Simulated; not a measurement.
# Nb₂C: what symmetry allows forces and stress to be

```yaml
crystal:
  lattice:
    - [3.33712, 0.00000, 0.00000]
    - [-1.66856, 2.82402, -0.00548]
    - [0.00000, -0.01004, 4.78504]
  atoms:
    - { symbol: Nb, position: [0.71371, 0.33882, 0.71111] }
    - { symbol: Nb, position: [0.37489, 0.66118, 0.28889] }
    - { symbol: C, position: [0.91140, 0.00000, 0.00000] }
```

The calculation used DFT PBE, scalar-relativistic, plane waves, PAW.

Cutoff 420 eV; k points 14×14×8 on the computed 3-atom cell (Γ-centred); Gaussian smearing, width 0.10 eV; no spin polarisation.

This distorted cell has space group C2, with 2 operations.

**Question.** Without a calculation: in which directions can each atom feel a force?

**Answer.** A force must be left unchanged by every operation that keeps its atom in place, so it lies in the space that those operations leave fixed. Atoms that the group maps onto each other feel forces of one size.
| atom | site symmetry | operations at the site | equivalent to atom | allowed force (Cartesian) |
| --- | --- | --- | --- | --- |
| Nb1 | 1 | 1 | 1 | any direction |
| Nb2 | 1 | 1 | 1 | any direction |
| C3 | 2 | 2 | 3 | along (1.00, 0.00, 0.00) |

That leaves 4 independent force components of 9, tied by 1 condition that the forces sum to zero, so 3 remain. A relaxation in this cell that keeps the symmetry moves the atoms in these directions alone.

**Question.** And the stress tensor?

**Answer.** It must be invariant under the point group, which leaves 4 independent components: xz, xy vanish.

**Question.** Do the computed values obey this?

**Answer.** Yes. Forces (eV/Å):
```
Nb1 -1.329  0.468  3.072
Nb2 -1.329 -0.468 -3.072
C3   2.659  0.000  0.000
```

Stress (GPa, compression positive, xx yy zz yz xz xy): -13.38 -14.47 7.26 -3.54 0.00 0.00. The program imposes the same operations on density, forces and stress, so this confirms the analysis and is no independent test of the calculation.

The PBE single point behind this (3 atoms in its input) needed 13 s of wall time on one thread (processor not recorded). The program was a development build.
